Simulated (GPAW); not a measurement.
# KI (Fm-3m) in GPAW: settings compared

One crystal, KI, is run at these levels: LDA, PBEsol; tasks: equation of state, band structure.

Everything below comes from runs of GPAW 26.7.0. Logs are shortened: lines on timing, memory, paths and dates and some standing lists are left out, and cuts for length are marked. The log counts tension as positive stress, the text compression.

**Measured values to compare with.**

A printed reference work, monograph reports, for a bulk crystal of KI: band gap 6.32 eV.

The results are compared with them further down.

**1. The crystal as given**

It takes space group Fm-3m (No. 225, cubic). The conventional cell has a = 7.066 Å, b = 7.066 Å, c = 7.066 Å, α = 90.00°, β = 90.00°, γ = 90.00°. Around I (site symmetry m-3m) lie 6 K at 3.53 Å. K (site symmetry m-3m) has 6 I at 3.53 Å as nearest neighbours.

**2. Equation of state, LDA**

File run.py:

```python
from ase import Atoms
from ase.eos import EquationOfState
from ase.io import Trajectory
from ase.units import GPa
from gpaw import GPAW, PW

atoms = Atoms(['I', 'K'],
              cell=[[0.0, 3.532775, 3.532775],
                    [3.532775, 0.0, 3.532775],
                    [3.532775, 3.532775, 0.0]],
              scaled_positions=[[0.5, 0.5, 0.5],
                                [0.0, 0.0, 0.0]],
              pbc=True)

traj = Trajectory('eos.traj', 'w')
volumes, energies = [], []
for x in [0.94, 0.96, 0.98, 1.0, 1.02, 1.04, 1.06]:
    a = atoms.copy()
    a.set_cell(atoms.cell * x**(1 / 3), scale_atoms=True)
    calc = GPAW(mode=PW(600),
                xc='LDA',
                kpts={'size': (7, 7, 7), 'gamma': True},
                occupations={'name': 'fermi-dirac', 'width': 0.05},
                nbands=16,
                convergence={'density': 1e-05, 'energy': 1e-05},
                maxiter=150,
                txt=f'eos-{x:.2f}.txt')
    a.calc = calc
    energies.append(a.get_potential_energy(force_consistent=True))
    volumes.append(a.get_volume())
    p = -a.get_stress()[:3].mean() / GPa
    calc.write(f'eos-{x:.2f}.gpw')
    traj.write(a)
    print(f'{x:.2f} {volumes[-1]:10.4f} A^3 {energies[-1]:14.6f} eV {p:9.3f} GPa', flush=True)

v0, e0, B = EquationOfState(volumes, energies, eos='birchmurnaghan').fit()
print(f'V0 = {v0:.4f} A^3, E0 = {e0:.6f} eV, B0 = {B / GPa:.2f} GPa')
```

Potentials or basis: the program's PAW data sets (release 1.2.1) made for this functional, pw.

The run is started by

```sh
OMP_NUM_THREADS=1 python run.py
```

The log of the run:

```text
__  _  _
 | _ |_)|_||  |
 |__||  | ||/\| - 26.7.0

Input parameters:
  mode=PW(ecut=600.0),
  convergence={'density': 1e-05, 'energy': 1e-05},
  kpts=MonkhorstPack(size=(7, 7, 7), gamma=True),
  maxiter=150,
  nbands=16,
  occupations=Occupations(name='fermi-dirac', width=0.05),
  xc=XC(name='LDA')

Diagonalizing LCAO Hamiltonian
Converting LCAO to pw mode

                  I

       K

Atoms  # Å, Bohr magnetons
|   | symbol |        x |        y |        z |    initial magnetic moments |
|---|--------|----------|----------|----------|-----------------------------|
| 0 |      I | 3.460657 | 3.460657 | 3.460657 | ( 0.0000,  0.0000,  0.0000) |
| 1 |      K | 0.000000 | 0.000000 | 0.000000 | ( 0.0000,  0.0000,  0.0000) |

Unit cell  # Å
| periodic |        x |        y |        z |  lengths |    angles |
|----------|----------|----------|----------|----------|-----------|
|      yes | 0.000000 | 3.460657 | 3.460657 | 4.894109 | 60.000000 |
|      yes | 3.460657 | 0.000000 | 3.460657 | 4.894109 | 60.000000 |
|      yes | 3.460657 | 3.460657 | 0.000000 | 4.894109 | 60.000000 |

Number of symmetries: 48
Symmetry operations  # r_c * U_cc + t_c -> r_c
|    | kind |            matrix            |
|----|------|------------------------------|
|  0 |  σ   |  1, 0, 0,  1, 0,-1,  1,-1, 0 |
|  1 |  C2  |  1, 0, 0,  1,-1, 0,  1, 0,-1 |
|  2 |  E   |  1, 0, 0,  0, 1, 0,  0, 0, 1 |
|  3 |  σ   |  1, 0, 0,  0, 0, 1,  0, 1, 0 |
|  4 |  C4  |  1, 0,-1,  1, 0, 0,  1,-1, 0 |
|  5 |  S6  |  1, 0,-1,  1,-1, 0,  1, 0, 0 |
|  6 |  σ   |  1, 0,-1,  0, 1,-1,  0, 0,-1 |
|  7 |  C3  |  1, 0,-1,  0, 0,-1,  0, 1,-1 |
|  8 |  S6  |  1,-1, 0,  1, 0, 0,  1, 0,-1 |
|  9 |  C4  |  1,-1, 0,  1, 0,-1,  1, 0, 0 |
| 10 |  C3  |  1,-1, 0,  0,-1, 1,  0,-1, 0 |
| 11 |  σ   |  1,-1, 0,  0,-1, 0,  0,-1, 1 |
| 12 |  σ   |  0, 1, 0,  1, 0, 0,  0, 0, 1 |
| 13 |  C4  |  0, 1, 0,  0, 1,-1, -1, 1, 0 |
| 14 |  C3  |  0, 1, 0,  0, 0, 1,  1, 0, 0 |
| 15 |  S6  |  0, 1, 0, -1, 1, 0,  0, 1,-1 |
| 16 |  C2  |  0, 1,-1,  1, 0,-1,  0, 0,-1 |
| 17 |  σ   |  0, 1,-1,  0, 1, 0, -1, 1, 0 |
| 18 |  S4  |  0, 1,-1,  0, 0,-1,  1, 0,-1 |
| 19 |  C4  |  0, 1,-1, -1, 1, 0,  0, 1, 0 |
| 20 |  C3  |  0, 0, 1,  1, 0, 0,  0, 1, 0 |
| 21 |  σ   |  0, 0, 1,  0, 1, 0,  1, 0, 0 |
| 22 |  S6  |  0, 0, 1,  0,-1, 1, -1, 0, 1 |
| 23 |  C4  |  0, 0, 1, -1, 0, 1,  0,-1, 1 |
| 24 |  S4  |  0, 0,-1,  1, 0,-1,  0, 1,-1 |
| 25 |  C3  |  0, 0,-1,  0, 1,-1,  1, 0,-1 |
| 26 |  C2  |  0, 0,-1,  0,-1, 0, -1, 0, 0 |
| 27 |  S6  |  0, 0,-1, -1, 0, 0,  0,-1, 0 |
| 28 |  S4  |  0,-1, 1,  1,-1, 0,  0,-1, 0 |
| 29 |  C4  |  0,-1, 1,  0, 0, 1, -1, 0, 1 |
| 30 |  C2  |  0,-1, 1,  0,-1, 0,  1,-1, 0 |
| 31 |  σ   |  0,-1, 1, -1, 0, 1,  0, 0, 1 |
| 32 |  C3  |  0,-1, 0,  1,-1, 0,  0,-1, 1 |
| 33 |  S6  |  0,-1, 0,  0, 0,-1, -1, 0, 0 |
| 34 |  S4  |  0,-1, 0,  0,-1, 1,  1,-1, 0 |
| 35 |  C2  |  0,-1, 0, -1, 0, 0,  0, 0,-1 |
| 36 |  C2  | -1, 1, 0,  0, 1, 0,  0, 1,-1 |
| 37 |  S6  | -1, 1, 0,  0, 1,-1,  0, 1, 0 |
| 38 |  S4  | -1, 1, 0, -1, 0, 1, -1, 0, 0 |
| 39 |  C3  | -1, 1, 0, -1, 0, 0, -1, 0, 1 |
| 40 |  S6  | -1, 0, 1,  0, 0, 1,  0,-1, 1 |
| 41 |  C2  | -1, 0, 1,  0,-1, 1,  0, 0, 1 |
| 42 |  C3  | -1, 0, 1, -1, 1, 0, -1, 0, 0 |
| 43 |  S4  | -1, 0, 1, -1, 0, 0, -1, 1, 0 |
| 44 |  C2  | -1, 0, 0,  0, 0,-1,  0,-1, 0 |
| 45 |  i   | -1, 0, 0,  0,-1, 0,  0, 0,-1 |
| 46 |  σ   | -1, 0, 0, -1, 1, 0, -1, 0, 1 |
| 47 |  C2  | -1, 0, 0, -1, 0, 1, -1, 1, 0 |

BZ-sampling:
  Number of BZ points: 343
  Number of IBZ points: 20

  Monkhorst-Pack size: [7, 7, 7]
  Monkhorst-Pack shift: [0, 0, 0]

K-points  # in reciprocal-cell coordinates
|     |                                coordinates |     weight |
|-----|--------------------------------------------|------------|
|   0 | (  0.00000000,   0.00000000,   0.00000000) | 0.00291545 |
|   1 | (  0.14285714,   0.14285714,   0.00000000) | 0.01749271 |
|   2 | (  0.14285714,   0.14285714,   0.14285714) | 0.02332362 |
|   3 | (  0.28571429,   0.14285714,   0.14285714) | 0.03498542 |
|   4 | (  0.28571429,   0.28571429,   0.00000000) | 0.01749271 |
|   5 | (  0.28571429,   0.28571429,   0.14285714) | 0.06997085 |
|   6 | (  0.28571429,   0.28571429,   0.28571429) | 0.02332362 |
|   7 | (  0.42857143,  -0.28571429,  -0.28571429) | 0.03498542 |
|   8 | (  0.42857143,   0.28571429,  -0.42857143) | 0.13994169 |
|   9 | (  0.42857143,   0.28571429,  -0.28571429) | 0.06997085 |
| ... |                                            |            |
|  19 | (  0.42857143,   0.42857143,   0.42857143) | 0.02332362 |

Plane wave coefficients: 2775
Cutoff: 600.0 eV

Spin-components: 1 (collinear spins)
Bands:           16
Projectors:      10
Spin-degeneracy: 2
Datatype:        complex128

Parallelization:
  kpt:    1
  domain: 1
  band:   1

Density:
  Valence electrons: 16.0
  Components: 1
  Grid points: [28 28 28]
  Charge: 0.0  # |e|

Potential:
  Grid points: [28 28 28]

species:
  I:
    name:    Iodine
    Z:       53.0
    valence: 7
    core:    46
    charge:  0.0  # [|e|]
    compensation charges:
      type: gauss
      rc: 0.37  # [Å]
      lmax: 2
    cutoffs:
      filter: 2.06  # [Å]
      core: 2.90  # [Å]
    projectors
    | kind |    occ | energy [eV] | rcut [Å] |
    |------|--------|-------------|----------|
    |   5s |  2.000 |     -17.626 |    1.164 |
    |   5p |  5.000 |      -7.241 |    1.164 |
    |    s |        |       9.585 |    1.164 |
    |    p |        |      19.970 |    1.164 |
    |    d |        |       0.000 |    1.164 |

    Using partial waves for I as LCAO basis

  K:
    name:    Potassium
    Z:       19.0
    valence: 9
    core:    10
    charge:  0.0  # [|e|]
    compensation charges:
      type: gauss
      rc: 0.35  # [Å]
      lmax: 2
    cutoffs:
      filter: 1.91  # [Å]
      core: 1.27  # [Å]
    projectors
    | kind |    occ | energy [eV] | rcut [Å] |
    |------|--------|-------------|----------|
    |   3s |  2.000 |     -35.177 |    1.122 |
    |   4s |  1.000 |      -2.428 |    1.122 |
    |   3p |  6.000 |     -18.839 |    1.106 |
    |    p |        |       8.373 |    1.106 |
    |    d |        |       0.000 |    0.937 |

    Using partial waves for K as LCAO basis

Reference energy: -209724.155214  # eV

eigensolver:
  PPCG
  Converge bands: occupied
  niter=2

density mixing:
  MSR1-Mixer
  Pratt-step length: 0.05
  Maximum mixing coefficient: 0.75
  Old densities: 10
  SVD Regularization: 0.005
  Good broyden scale: 1.0
  Trust region scale: 1.0
  Backstep threshold: 4.0
  History deletion threshold: 6.0
  Fourier metric: weight=20.0, sigma=0.015

occupation numbers:
  Fermi-Dirac:
    width: 0.0500  # eV

poisson solver:
  ecut: 4800.0  # eV

xc functional:
  name: None

convergence criteria:
- Maximum integral of absolute [dens]ity change: 1e-05 electrons / valence electron
- Maximum [total energy] change in last 3 cyles: 1e-05 eV / valence electron
- Maximum integral of absolute [eigenst]ate change: 4e-08 eV^2 / valence electron
maximum number of iterations: 150

SCF iterations
|iter     | |      energy | eigst |  dens |
|---------|-|-------------|-------|-------|
|iter:   1| |   -6.445760 | -0.25 |       |
|iter:   2| |   -6.438719 | -2.24 | -1.40 |
|iter:   3| |   -6.369070 | -2.36 | -1.43 |
|iter:   4| |   -6.366462 | -3.48 | -1.81 |
|iter:   5| |   -6.366393 | -4.77 | -2.24 |
|iter:   6| |   -6.366397c| -6.19 | -2.92 |
|iter:   7| |   -6.366397c| -7.81c| -3.80 |
|iter:   8| |   -6.366397c| -7.95c| -4.24 |
|iter:   9| |   -6.366397c| -9.14c| -5.78c|

Converged in 9 steps
Energy contributions relative to reference atoms: (reference = -209724.155214)

Energy contributions:
  Kinetic:           3.976604
  Coulomb:          -3.406568
  Zero:             -0.678035
  External:          0.000000
  Xc:               -6.258398
  Entropy:           0.000000
  Spinorbit:         0.000000
  ----------------------------
  Free energy:      -6.366397
  Extrapolated:     -6.366397

dipole moment: (-25.145844, -25.145844, -25.145844)  # |e|*Ang

Fermi level: 2.350
Eigenvalues  # (at kpt = [0.000, 0.000, 0.000])
| band index |      eig [eV] | occ [0-2] |
|------------|---------------|-----------|
|          0 |       -27.466 |     2.000 |
|          1 |       -11.197 |     2.000 |
|          2 |       -11.197 |     2.000 |
|          3 |       -11.197 |     2.000 |
|          4 |       -10.093 |     2.000 |
|          5 |         0.597 |     2.000 |
[... 8 lines left out ...]
|         14 |        10.225 |     0.000 |
|         15 |        13.521 |     0.000 |

Gap: 3.763 eV
Transition (v -> c):
  (s=0, k=0, n=7, [0.00, 0.00, 0.00]) -> (s=0, k=0, n=8, [0.00, 0.00, 0.00])
No difference between direct/indirect transitions

Stress tensor  # eV/Ang^3
|        x |         y |         z |
|----------|-----------|-----------|
| 0.004113 |  0.000000 |  0.000000 |
| 0.000000 |  0.004113 | -0.000000 |
| 0.000000 | -0.000000 |  0.004113 |

# Writing to eos-0.94.gpw (mode='')
```

Wall time 96 s (1 thread of Arm Neoverse V2, shared host); peak memory 0.25 GiB.

What came out:

```
Equilibrium volume : 39.61 Å³/atom (rough: see the caveat)
Bulk modulus       : 16.1 GPa (rough)
```

Energy against volume, from the lowest point:
```
volume (Å³/atom)  energy (meV/atom)
          41.445               0.00
          42.327               4.29
          43.209               9.88
          44.091              16.60
          44.973              24.32
          45.854              32.89
          46.736              42.21
```

Caveat: the minimum lies near or beyond the end of the volumes run. The run has no spin-orbit coupling, so splittings on I are missing.

**3. Band structure, PBEsol**

File run.py:

```python
from ase import Atoms
from ase.dft.bandgap import bandgap
from ase.io import write
from ase.units import GPa
from gpaw import GPAW, PW, setup_paths

setup_paths.insert(0, '.')

atoms = Atoms(['I', 'K'],
              cell=[[0.0, 3.532775, 3.532775],
                    [3.532775, 0.0, 3.532775],
                    [3.532775, 3.532775, 0.0]],
              scaled_positions=[[0.5, 0.5, 0.5],
                                [0.0, 0.0, 0.0]],
              pbc=True)

calc = GPAW(mode=PW(600),
            xc='PBEsol',
            kpts={'size': (7, 7, 7), 'gamma': True},
            occupations={'name': 'fermi-dirac', 'width': 0.05},
            nbands=16,
            convergence={'density': 1e-05, 'energy': 1e-05},
            maxiter=150,
            txt='gpaw.txt')
atoms.calc = calc
energy = atoms.get_potential_energy()
forces = atoms.get_forces()
stress = atoms.get_stress()
calc.write('gs.gpw')
write('result.traj', atoms)
print(f'Energy: {energy:.6f} eV')
print('Forces (eV/A):')
print(forces.round(4))
print('Stress (GPa):', (stress / GPa).round(3))
print('Fermi level:', round(calc.get_fermi_level(), 4), 'eV')
print(f'Gap: {bandgap(calc)[0]:.4f} eV, direct: {bandgap(calc, direct=True)[0]:.4f} eV')

path = atoms.cell.bandpath('GXWKGLUWLK,UX', npoints=100, eps=1e-4)
bs_calc = calc.fixed_density(kpts=path, symmetry='off', nbands=31,
                             convergence={'bands': 'CBM+6.0', 'eigenstates': 1e-6}, txt='bands.txt')
bs = bs_calc.band_structure()
bs.write('bs.json')
print(f'Gap on the path: {bandgap(bs_calc)[0]:.4f} eV')
```

Potentials or basis: PAW data sets generated in the run's folder for this functional, pw.

The run is started by

```sh
gpaw-setup -f PBEsol I K
OMP_NUM_THREADS=1 python run.py
```

It took 1.8 min on 1 thread of Arm Neoverse V2, shared host; peak memory 0.41 GiB.

It converged, with:

```yaml
Free_energy: -5.9854 eV
Pressure: -0.3 GPa
Band_gap_on_the_k_mesh: 3.83 eV, direct
Band_gap_along_the_path: 3.83 eV, direct
```

Levels at the corners of the path, in eV from the valence-band top:
```tsv
point	band 4	band 5	band 6	band 7	band 8	band 9	band 10	band 11	band 12	band 13
Γ	-11.89	-10.52	0.00	0.00	0.00	3.83	6.44	6.44	6.44	7.18
X	-11.91	-10.37	-1.02	-0.37	-0.37	4.84	5.69	8.07	8.65	8.66
W	-11.92	-10.31	-0.74	-0.74	-0.61	6.38	6.38	6.58	8.10	8.78
K	-11.90	-10.31	-0.87	-0.77	-0.39	5.52	6.57	7.52	8.21	8.48
Γ	-11.89	-10.52	0.00	0.00	0.00	3.83	6.44	6.44	6.44	7.18
L	-11.89	-10.23	-1.34	-0.34	-0.34	5.39	7.62	8.08	8.08	8.66
U	-11.90	-10.31	-0.87	-0.77	-0.39	5.52	6.57	7.52	8.21	8.48
W	-11.92	-10.31	-0.74	-0.74	-0.61	6.38	6.38	6.58	8.10	8.78
L	-11.89	-10.23	-1.34	-0.34	-0.34	5.39	7.62	8.08	8.08	8.66
K	-11.90	-10.31	-0.87	-0.77	-0.39	5.52	6.57	7.52	8.21	8.48
U	-11.90	-10.31	-0.87	-0.77	-0.39	5.52	6.57	7.52	8.21	8.48
X	-11.91	-10.37	-1.02	-0.37	-0.37	4.84	5.69	8.07	8.65	8.66
```

Caveat: spin-orbit coupling is left out, which moves the levels of the heavy elements.

**4. How close it comes**

Step 3. Against the measured gap of KI, 6.32 eV (a printed reference work, monograph), the calculated 3.83 eV is off by -2.49 eV. Spin-orbit coupling on I is left out. The value is that of PBEsol, without temperature or zero-point motion. Semilocal functionals fall short of measured gaps as a rule.
